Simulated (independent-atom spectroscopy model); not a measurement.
Li₅BiO₅: microprobe k-ratios

Material: Li₅BiO₅, density 4.644 g/cm³ (from a cell in the Crystallography Open Database). Simulated microprobe data: single-scattering Monte Carlo (8000 tracks, Dirac elastic cross sections, Joy-Luo stopping), k-ratios against notional pure-element standards, absorption on the way out, no fluorescence or Coster-Kronig feeding. H to Be give no line. Absorption of lines under 1 keV comes from tables that are poor there, so their k-ratios are uncertain by tens of per cent; lines near an edge of the matrix are ill-defined too.

Beam 10 keV at normal incidence, take-off angle 40°.

```
 line  mass share (%)  k-ratio  k / mass fraction  escaping fraction  mean depth (nm)
Bi Mα            64.6    0.521               0.81               0.92              170
 O Kα            24.7    0.174               0.70               0.44              190
```

Run: 0.38 s of CPU time on 1 thread of Intel(R) Xeon(R) Processor @ 2.60GHz (shared host), peak memory 0.87 GiB. The time includes the standards where they had not yet been cached.
